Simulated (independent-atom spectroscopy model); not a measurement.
Calculated for a thin film: kinematic factor at the mean atomic weight, Rutherford cross section in the laboratory frame with L'Ecuyer screening, area = atoms × cross section. Energy loss, isotope splitting and nuclear resonances are left out, resolution is ideal, and atoms about as light as the ion give no peak. Conditions: 2 MeV ⁴He ions, scattering angle 170°.

Question: Which composition gives this spectrum?

```tsv
energy (keV)	relative intensity
1786	27.8
1844	100.0
```

In this model the signal per atom, relative to the largest, is 0.556 for the peak at 1786, 1.00 for the peak at 1844.

A. Ce₇Pt₃
B. CePt₂
C. CePt₃
D. CePt₅

Answer: B. Assignments: 1786 Ce, 1844 Pt. Intensity over signal per atom gives Ce 27.8/0.556 ≈ 50, Pt 100.0/1.00 ≈ 100, in the ratio 1 : 2.
